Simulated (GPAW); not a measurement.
Set up this calculation in GPAW 26.7.0, as an ASE script.

- Task: band structure
- Functional: LDA
- Potentials or basis: the program's PAW data sets (release 1.2.1) made for this functional
- Cutoff: 800 eV
- Basis: pw
- k mesh: 8 × 8 × 7
- Occupations: fermi-dirac, width 0.05 eV
- Spin: no spin polarisation
- Maxiter: 150
- Band path: GMKGALHA,LM,KH
- Band points: 100

Crystal: TiO.

```xyz
2
Lattice="3.0310 0.0000 0.0000 -1.5155 2.6249 0.0000 0.0000 0.0000 3.2377" Properties=species:S:1:pos:R:3 pbc="T T T"
Ti    1.5155    0.8750    0.0000
O     0.0000    0.0000    1.6188
```

One way to write it, as run:

run.py

```python
from ase import Atoms
from ase.dft.bandgap import bandgap
from ase.io import write
from ase.units import GPa
from gpaw import GPAW, PW

atoms = Atoms(['Ti', 'O'],
              cell=[[3.031, 0.0, 0.0],
                    [-1.5155, 2.6249229989, 0.0],
                    [0.0, 0.0, 3.2377]],
              scaled_positions=[[0.6666666667, 0.3333333333, 0.0],
                                [0.0, 0.0, 0.5]],
              pbc=True)

calc = GPAW(mode=PW(800),
            xc='LDA',
            kpts={'size': (8, 8, 7), 'gamma': True},
            occupations={'name': 'fermi-dirac', 'width': 0.05},
            nbands=19,
            convergence={'density': 1e-05, 'energy': 1e-05},
            maxiter=150,
            txt='gpaw.txt')
atoms.calc = calc
energy = atoms.get_potential_energy()
forces = atoms.get_forces()
stress = atoms.get_stress()
calc.write('gs.gpw')
write('result.traj', atoms)
print(f'Energy: {energy:.6f} eV')
print('Forces (eV/A):')
print(forces.round(4))
print('Stress (GPa):', (stress / GPa).round(3))
print('Fermi level:', round(calc.get_fermi_level(), 4), 'eV')
print(f'Gap: {bandgap(calc)[0]:.4f} eV, direct: {bandgap(calc, direct=True)[0]:.4f} eV')

path = atoms.cell.bandpath('GMKGALHA,LM,KH', npoints=100, eps=1e-4)
bs_calc = calc.fixed_density(kpts=path, symmetry='off', nbands=28,
                             convergence={'bands': 'CBM+6.0', 'eigenstates': 1e-6}, txt='bands.txt')
bs = bs_calc.band_structure()
bs.write('bs.json')
print(f'Gap on the path: {bandgap(bs_calc)[0]:.4f} eV')
```

Potentials or basis: the program's PAW data sets (release 1.2.1) made for this functional, pw.

Run with:

```bash
$ OMP_NUM_THREADS=1 python run.py
```

It gave:

```
Pressure                : -45.0 GPa
Band gap along the path : none (metal or under the smearing width)
```

Caveat: the pressure on the cell as given is tens of GPa; semilocal functionals often make such compounds metallic where correlation or magnetic order opens a gap, which also shifts bond lengths.

Run time: 39 s on 1 thread of Arm Neoverse V1, on a shared host, peak memory 0.27 GiB.
